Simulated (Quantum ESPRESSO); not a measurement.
A run of Quantum ESPRESSO 7.5 is set up as follows.

Contents of pw.in:

```
&CONTROL
  calculation = 'scf'
  prefix = 'pwscf'
  outdir = './tmp'
  pseudo_dir = './pseudo'
  tprnfor = .true.
  tstress = .true.
  disk_io = 'nowf'
/
&SYSTEM
  ibrav = 0
  nat = 2
  ntyp = 2
  ecutwfc = 60
  ecutrho = 440
  nbnd = 25
  occupations = 'smearing'
  smearing = 'fd'
  degauss = 0.00367493
  nspin = 2
  starting_magnetization(1) = 0.0625
  starting_magnetization(2) = 0.1538
/
&ELECTRONS
  conv_thr = 4d-10
  electron_maxstep = 120
  mixing_beta = 0.3
/
ATOMIC_SPECIES
Ru   101.0700 Ru_ONCV_PBE-1.0.oncvpsp.upf
V     50.9415 v_pbe_v1.4.uspp.F.UPF
CELL_PARAMETERS angstrom
   2.9900000000    0.0000000000    0.0000000000
   0.0000000000    2.9900000000    0.0000000000
   0.0000000000    0.0000000000    2.9900000000
ATOMIC_POSITIONS crystal
Ru     0.0110660000    0.0116580000    0.0047930000
V      0.4885420000    0.5051900000    0.5029850000
K_POINTS automatic
9 9 9 0 0 0
```

Potentials or basis: SSSP 1.3 efficiency PBE.

The run is started by

```console
$ OMP_NUM_THREADS=1 pw.x -in pw.in > pw.out
```

**Question.** Estimate the pressure.

**Answer.** 4.4 GPa.

**Question.** Estimate the largest force.

**Answer.** 0.126 eV/Å.

**Question.** Estimate the net moment.

**Answer.** 0.48 μB per cell.

Forces on the atoms (eV/Å):
```
Ru  -0.121 -0.032 -0.009
V    0.121  0.032  0.009
```

Timing: the PBE single point behind this (2 atoms in its input) took 7.8 min of wall time on one thread of Arm Neoverse V2. The host was shared with other jobs.
